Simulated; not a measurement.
**TiAu under changes of volume**

One of the cells (17.588 Å³/atom); the others are scaled copies at fixed shape and fractional positions:

```
CELL_PARAMETERS angstrom
2.98648 0.00000 0.00000
-1.49324 2.58636 0.00000
0.00000 0.00000 4.55402
ATOMIC_POSITIONS crystal
Au 0.33333 0.66667 0.50000
Ti 0.00000 0.00000 0.00000
```

Measurements of this composition are mostly on another form, of space group No. 51.

- Program: an electronic-structure code
- Functional: HSE06
- Potentials or basis: built-in PAW
- Cutoff: 420 eV (not typed: the program's choice for these potentials)
- k mesh: 6 × 6 × 4
- Occupations: fermi-dirac, width 0.05 eV
- Spin: no spin polarisation

```tsv
volume (Å³/atom)	energy over the lowest point (meV/atom)	pressure (GPa)
16.533	8.02	5.1
16.884	0.54	1.7
17.236	0.00	-1.2
17.588	5.69	-3.9
17.940	16.79	-6.2
18.291	?	?
18.643	53.00	-10.1
```

Problem. What does the run at 18.291 Å³/atom give?

Solution. Energy over the lowest point 32.77 meV/atom; pressure -8.3 GPa.

Worked out: A Birch-Murnaghan fit of order 3 (a polynomial in V^(-2/3)) to the other rows has its minimum at 17.09 Å³/atom with B0 = V·E''(V) = 144 GPa and B' = 4.9 at fixed shape and positions, which overstates the stiffness. It gives 32.73 meV/atom at 18.291 Å³/atom, against the run's 32.77, and -dE/dV = -8.3 GPa, against -8.3.

Energies are extrapolated to zero smearing.

Caveats: all runs use coarse meshes; the PAW data sets come from PBE, with cores solved anew for the run's functional, which leaves a small shift of forces and pressure; the thresholds are loose for stress.

Run times: 7 timed runs behind this (HSE06 single point; inputs of 2 atoms) needed 9.9 to 17 s of wall time each (median 14 s), on one NVIDIA H100 GPU, with 2 threads of AMD EPYC 7R13 (Zen 3). The hosts were shared with other jobs. The program was a development build.
